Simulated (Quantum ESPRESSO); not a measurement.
AgI under changes of volume

One of the cells (29.346 Å³/atom); the others are scaled copies at fixed shape and fractional positions:

```
I Ag
1.0
     0.00000    3.08450    3.08450
     3.08450    0.00000    3.08450
     3.08450    3.08450    0.00000
I Ag
1 1
Direct
  0.50000 0.50000 0.50000
  0.00000 0.00000 0.00000
```


| Quantity | Value |
| --- | --- |
| Program | Quantum ESPRESSO 7.5 |
| Functional | LDA |
| Potentials or basis | GBRV 1.5 LDA |
| Cutoff | 762 eV |
| Density cutoff | 6095 eV |
| k mesh | 8 × 8 × 8 |
| Occupations | fermi-dirac, width 0.05 eV |
| Spin | no spin polarisation |

```tsv
volume (Å³/atom)	energy over the lowest point (meV/atom)	pressure (GPa)	gap on the mesh (eV)
27.586	0.00	-3.5	0.34
28.173	13.50	-4.3	0.40
28.759	29.53	-4.9	0.45
29.346	47.77	-5.4	0.51
29.933	?	?	?
30.520	89.43	-6.3	0.60
31.107	112.40	-6.6	0.65
```

Task: What does the run at 29.933 Å³/atom give?

Result: Energy over the lowest point 67.82 meV/atom; pressure -5.9 GPa; gap on the mesh 0.55 eV.

Worked out: A Birch-Murnaghan fit of order 3 (a polynomial in V^(-2/3)) to the other rows has no minimum within the range. It gives 67.82 meV/atom at 29.933 Å³/atom, against the run's 67.82, and -dE/dV = -5.7 GPa, against -5.9. 

Energies are extrapolated to zero smearing.

Caveats: spin-orbit coupling is left out, which moves the levels of the heavy elements.

A mesh can miss the band edges.

Run times: 7 timed runs behind this (LDA single point; inputs of 2 atoms) took 15 to 19 s of wall time each (median 17 s), on 2 MPI ranks of Intel Xeon 6975P-C (Granite Rapids). Launch command: `OMP_NUM_THREADS=1 mpirun -n 2 pw.x -nk 2 -in pw.in > pw.out`. The hosts were shared, so the times are rough.
